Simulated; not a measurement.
## Two states of LaFeAsO

```xyz
16
Lattice="4.0615 4.0615 0.0000 0.0000 4.0615 8.7977 4.0615 0.0000 8.7977" Properties=species:S:1:pos:R:3 pbc="T T T"
La    1.0154    1.0154    1.2452
La    5.0769    5.0769   10.0429
La    3.0462    3.0462    7.5525
La    7.1077    7.1077   16.3501
Fe    3.0462    1.0154    4.3988
Fe    3.0462    5.0769    4.3988
Fe    1.0154    3.0462    4.3988
Fe    5.0769    3.0462    4.3988
As    5.0769    5.0769   14.5267
As    5.0769    5.0769    5.7291
As    3.0462    3.0462   11.8663
As    3.0462    3.0462    3.0686
O     3.0462    1.0154    8.7977
O     3.0462    5.0769    8.7977
O     1.0154    3.0462    8.7977
O     5.0769    3.0462    8.7977
```

Level: PBE, with U_eff = 1.18 eV on Fe d, U_eff = 6.49 eV on O p (all-electron-ortho-atomic projectors); 420 eV; 4×4×4 Γ-centred mesh; cold occupations (width 0.1583 eV); the program, fixed geometry.

State A: Fe5 up, Fe6 up, Fe7 up, Fe8 up (collinear spin). State B: Fe5 down, Fe6 up, Fe7 down, Fe8 up (collinear spin).

Problem. Compare the two self-consistent states.

Solution. State B is lower by 83.1 meV an atom at zero smearing; in free energy at this smearing B lies -84.4 meV an atom from A.

| state | free energy (meV/atom) | largest moment in a small sphere (μB) | net moment (μB/cell) | gap on mesh (eV) | pressure (GPa) | largest force (eV/Å) |
| --- | --- | --- | --- | --- | --- | --- |
| A | 84.4 | 2.32 | 8.96 | metal | 1.1 | 0.10 |
| B | 0.0 | 2.64 | 0.00 | 0.07 (under the smearing) | 2.3 | 0.19 |

Origin: a database entry at a rescaled volume. Caveats: another magnetic order, which this cell may not hold, can open a gap; wide smearing.

Time and hardware: of two timed runs behind this (inputs of 16 atoms), the shorter needed 3.5 min of wall time and the longer 5.2 min, on 2 threads (processor not recorded). The program was a development build.
